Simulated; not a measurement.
# SnS: the cost of one run

Program: an electronic-structure code. Level of theory: DFT, PBE, plane-wave PAW, default files, scalar-relativistic. These are calculated values, not measurements.

**1. The structure to begin with**

Symmetry: Fm-3m, No. 225, cubic system. The conventional cell has a = 5.800 Å, b = 5.800 Å, c = 5.800 Å, α = 90.00°, β = 90.00°, γ = 90.00°. Sn (site symmetry m-3m) is surrounded by 6 S at 2.90 Å. Around S (site symmetry m-3m) lie 6 Sn at 2.90 Å.

As a file:

```xyz
2
Lattice="0.0000 2.9000 2.9000 2.9000 0.0000 2.9000 2.9000 2.9000 0.0000" Properties=species:S:1:pos:R:3 pbc="T T T"
Sn    2.9000    2.9000    2.9000
S     0.0000    0.0000    0.0000
```

**2. First run, atoms as given**

File input.yaml:

```yaml
crystal:
  lattice:
    - [0.0, 2.9, 2.9]
    - [2.9, 0.0, 2.9]
    - [2.9, 2.9, 0.0]
  atoms:
    - { symbol: Sn, position: [0.5, 0.5, 0.5] }
    - { symbol: S, position: [0.0, 0.0, 0.0] }
kpoints:
  mp_grid: { grid: [13, 13, 13] }
scf:
  occupations: { method: fermi_dirac, width: 0.02 }
hamiltonian:
  xc: pbe
  pseudopotentials: { kind: paw }
output:
  forces: true
  stress: true
  populations: true
  efg:
    quadrupole_moments_barn: { Sn: -0.132, S: -0.0694 }
    contact_densities: true
```

Started as:

```bash
> dft run input.yaml --threads 1 --pin off --max-ram 3072MiB --backend cpu --events-out ev --progress --plain --runs-dir out
```

Q: Estimate wall time and peak memory on 1 thread of Intel Xeon Platinum 8488C (Sapphire Rapids), shared host.

About 4.2 s, with a peak of 0.46 GiB.
